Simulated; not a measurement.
**BaS$_{2}$: do energies and stresses tell the same story?**

Level of theory: DFT LDA, scalar-relativistic, plane waves, PAW.

Cutoff 420 eV; k points 8×8×4 on the computed 6-atom cell (Γ-centred); Gaussian smearing, width 0.02 eV; no spin polarisation.

Relaxed cell: C2/c, a = 8.985 Å, b = 4.638 Å, c = 8.892 Å, α = 90.00°, β = 117.87°, γ = 90.00°, 6 atoms in the primitive cell. Whether it is the stable form of this composition wasn't checked.

Energies at zero smearing and pressures from the stress tensor, at volumes with shape and atoms relaxed:
| V (Å³/atom) | E − E(first) (meV/atom) | P (GPa) |
| --- | --- | --- |
| 25.662 | 0.00 | 2.91 |
| 26.481 | -11.12 | 1.43 |
| 27.300 | -14.66 | 0.00 |
| 28.119 | -11.40 | -1.23 |
| 28.938 | -2.33 | -2.28 |

Problem. Check P = −dE/dV between neighbouring volumes, and get the bulk modulus from the pressures alone.

Solution. With 1 eV/Å³ = 160.2 GPa:
```
middle V (Å³/atom)  −ΔE/ΔV (GPa) mean P (GPa)
            26.072         2.175         2.172
            26.891         0.694         0.714
            27.710        -0.638        -0.617
            28.529        -1.774        -1.754
```

The two differ by 0.02 GPa at most. The mean of two end pressures misses the average over a step by about ΔV² P″/12, up to 0.02 GPa here; with that taken off 0.01 GPa remains. Around V = 27.300 Å³/atom, the two neighbours give B = −V ΔP/ΔV = 27.300 × 2.66 / 1.638 = 44.4 GPa, against B0 = 43.7 GPa from the Birch–Murnaghan fit of the energies.

Wall-clock times with 6 atoms in the input, where recorded: LDA fixed-volume relaxation (4 runs), 60 s to 2 min each; LDA cell relaxation, 1.9 min; LDA single point, 2.1 min. They ran on one thread of Arm Neoverse V2. Launch command: `dft run input.yaml --threads 1 --pin off --max-ram 2560MiB --backend cpu --events-out ev --progress --plain --runs-dir out`. This isn't a like-for-like benchmark. The hosts were shared, and the program was a development build.
